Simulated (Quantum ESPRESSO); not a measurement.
# TiAs under changes of volume

One of the cells (17.663 Å³/atom); the others are scaled copies at fixed shape and fractional positions:

```
As Ti
1.0
     3.68019    0.00000    0.00000
    -1.84009    3.18714    0.00000
     0.00000    0.00000    6.02367
As Ti
2 2
Cartesian
  0.0000 2.1248 1.5059
  1.8401 1.0624 4.5178
  0.0000 0.0000 0.0000
  0.0000 0.0000 3.0118
```

The cell is a database's computed one.

* Program: Quantum ESPRESSO 7.5
* Functional: PBE
* Potentials or basis: SSSP 1.3 efficiency PBE
* Cutoff: 748 eV
* Density cutoff: 5987 eV
* k mesh: 8 × 8 × 5
* Occupations: fermi-dirac, width 0.05 eV
* Spin: no spin polarisation

```tsv
volume (Å³/atom)	energy over the lowest point (meV/atom)	pressure (GPa)
16.603	35.98	10.0
16.957	?	?
17.310	5.82	3.9
17.663	0.18	1.3
18.017	0.00	-1.0
18.370	4.73	-3.2
18.723	13.89	-5.1
```

Task: What does the run at 16.957 Å³/atom give?

Result: Energy over the lowest point 17.53 meV/atom; pressure 6.8 GPa.

Worked out: A Birch-Murnaghan fit of order 3 (a polynomial in V^(-2/3)) to the other rows has its minimum at 17.85 Å³/atom with B0 = V·E''(V) = 118 GPa and B' = 4.3 at fixed shape and positions, which overstates the stiffness. It gives 17.51 meV/atom at 16.957 Å³/atom, against the run's 17.53, and -dE/dV = 6.8 GPa, against 6.8.

Energies are extrapolated to zero smearing.

Timing: 7 timed runs behind this (PBE single point; inputs of 4 atoms) needed 49 to 60 s of wall time each (median 54 s), on one thread of Arm Neoverse V1. Launch command: `OMP_NUM_THREADS=1 pw.x -in pw.in > pw.out`. The hosts were shared with other jobs.
